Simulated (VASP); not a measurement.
Li2Se:

```
Se Li
1.0
     0.00000    3.00250    3.00250
     3.00250    0.00000    3.00250
     3.00250    3.00250    0.00000
Se Li
1 2
Cartesian
  0.0000 0.0000 0.0000
  4.5038 4.5038 4.5038
  1.5012 1.5012 1.5012
```

| Quantity | Value |
| --- | --- |
| Program | VASP 6.6.1 |
| Task | relaxation of cell and atoms |
| Functional | BLYP |
| Dispersion | D3(BJ) |
| Potentials or basis | VASP PAW PBE potentials, release 64 (Se, Li_sv) |
| Cutoff | 600 eV |
| k mesh | 8 × 8 × 8 |
| Occupations | fermi-dirac, width 0.05 eV |
| Spin | no spin polarisation |

At the start: pressure -4.5 GPa; volume 18.05 Å³/atom.

Question: Where does the relaxation end?

Answer: Over 4 steps the energy falls by 35.9 meV/atom and the volume is 15.74 Å³/atom (-12.8 %); space group Fm-3m (No. 225, to 0.05 Å).

Step by step:
| step | energy change (eV) | largest force (eV/Å) | pressure (GPa) | volume (Å³) |
| --- | --- | --- | --- | --- |
| 1 | 0.0000 | 0.0000 | -4.49 | 54.14 |
| 2 | -0.0843 | 0.0000 | -2.38 | 50.27 |
| 3 | -0.1076 | 0.0000 | -0.19 | 47.44 |
| 4 | -0.1077 | 0.0000 | 0.02 | 47.22 |

Final structure:
```yaml
crystal:
  lattice:
    - [0.00000, 2.86883, 2.86883]
    - [2.86883, 0.00000, 2.86883]
    - [2.86883, 2.86883, 0.00000]
  atoms:
    - { symbol: Se, position: [0.00000, 0.00000, 0.00000] }
    - { symbol: Li, position: [0.75000, 0.75000, 0.75000] }
    - { symbol: Li, position: [0.25000, 0.25000, 0.25000] }
```

Caveat: the cutoff is under 1.25 times the usual one of these potentials, so pressure, stress and relaxed cells hold a basis-set (Pulay) error; the PAW data sets were made with another functional, which shifts forces and pressure a little; the volume moved by -13 % from the deposited cell, more than functionals usually miss.

Run time: the BLYP+D3(BJ) cell relaxation behind this (3 atoms in its input) took 86 s of wall time on one MPI rank of Intel Xeon Platinum 8488C (Sapphire Rapids). The command was `mpirun -np 1 vasp_std > vasp.out`. The host was shared, so the time is rough.
